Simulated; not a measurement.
Runs of the program on TiZn3. Symmetry: Pm-3m, No. 221, cubic system. Conventional cell: a = 3.881 Å, b = 3.881 Å, c = 3.881 Å, α = 90.00°, β = 90.00°, γ = 90.00°. Around Zn (site symmetry 4/mmm) lie 8 Zn at 2.74 Å and 4 Ti at 2.74 Å. Ti (site symmetry m-3m) has 12 Zn at 2.74 Å as nearest neighbours. The cell comes from a database or a generator and needn't be the stable form of this composition.

```csv
level,cutoff (eV),gap on the mesh (eV),pressure (GPa),relaxed volume (Å³/atom)
revPBE,420,none,0.0,(b)
PBEsol,420,none,0.0,(a)
LDA,420,none,0.0,13.78
r2SCAN,500,none,0.0,14.58
BLYP,420,none,0.0,15.91
```

Alike in all rows: task relaxation of cell and atoms; potentials or basis built-in PAW; no spin polarisation; cell relaxed; k mesh 7 × 7 × 7; smearing fermi-dirac 0.05 eV.

Question: Fill in the values left out.

Answer: (a) 14.32; (b) 15.46.

Caveats: the plane-wave basis is chosen anew once the cell has moved, so the energies of steps on either side of that aren't comparable; the PAW data sets come from PBE, with cores solved anew for the run's functional, which leaves a small shift of forces and pressure.

A gap of «none» marks a metal or a gap under the smearing width.

Runs at the PBE level aren't shown here.

Wall times with 4 atoms in the input: PBEsol cell relaxation, 3.2 s; revPBE cell relaxation, 4.8 s; LDA cell relaxation, 6.6 s; BLYP cell relaxation, 8.4 s; r2SCAN cell relaxation, 8.8 s. They ran on 2 threads of Arm Neoverse V2. This isn't a like-for-like benchmark. The hosts were shared, so the times are rough. The program was a development build.
